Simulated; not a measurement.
CaH3Pd:

```
Pd Ca H
1.0
     3.70672    0.00000    0.00000
     0.00000    3.70672    0.00000
     0.00000    0.00000    3.70672
Pd Ca H
1 1 3
Direct
  0.00000 0.00000 0.00000
  0.50000 0.50000 0.50000
  0.00000 0.00000 0.50000
  0.00000 0.50000 0.00000
  0.50000 0.00000 0.00000
```

The cell comes from a database or a generator and needn't be the stable form of this composition.

- Program: an electronic-structure code
- Task: single point
- Functional: PBE
- Potentials or basis: built-in PAW
- Cutoff: 420 eV (not typed: the program's choice for these potentials)
- k mesh: 7 × 7 × 7
- Occupations: fermi-dirac, width 0.05 eV
- Spin: no spin polarisation

On this cell: pressure 1.1 GPa; largest force zero by symmetry; band gap on the k mesh none (metal or under the smearing width).

The same run follows on a disturbed copy (atoms moved at random, drawn with an rms of 0.05 Å):

```
Pd Ca H
1.0
     3.70672    0.00000    0.00000
     0.00000    3.70672    0.00000
     0.00000    0.00000    3.70672
Pd Ca H
1 1 3
Direct
  0.99123 0.00970 0.99793
  0.49994 0.49009 0.49337
  0.00115 0.99431 0.51105
  0.99283 0.50305 0.00747
  0.49372 0.99243 0.99858
```

Q: What does the disturbed cell give?

A: The energy (extrapolated to zero smearing) moves by +3.9 meV/atom; pressure 1.3 GPa; largest force 0.372 eV/Å; band gap on the k mesh none (metal or under the smearing width).

Forces in eV/Å, atoms in the order of the input:
```
Pd   0.118 -0.305  0.178
Ca  -0.068  0.137  0.099
H   -0.053  0.073 -0.235
H    0.004  0.008 -0.051
H   -0.001  0.087  0.010
```

Stress tensor (GPa, compression positive):
```
 1.25 -0.03 -0.05
-0.03  1.22  0.05
-0.05  0.05  1.43
```

Timing: of two timed runs behind this (PBE single point; inputs of 5 atoms), the shorter took 0.7 s of wall time and the longer 7.1 s, on 2 threads of Arm Neoverse V2. Launch command: `dft run input.yaml --threads 2 --pin off --max-ram 5120MiB --backend cpu --events-out ev --progress --plain --runs-dir out`. The hosts were shared with other jobs. The program was a development build.
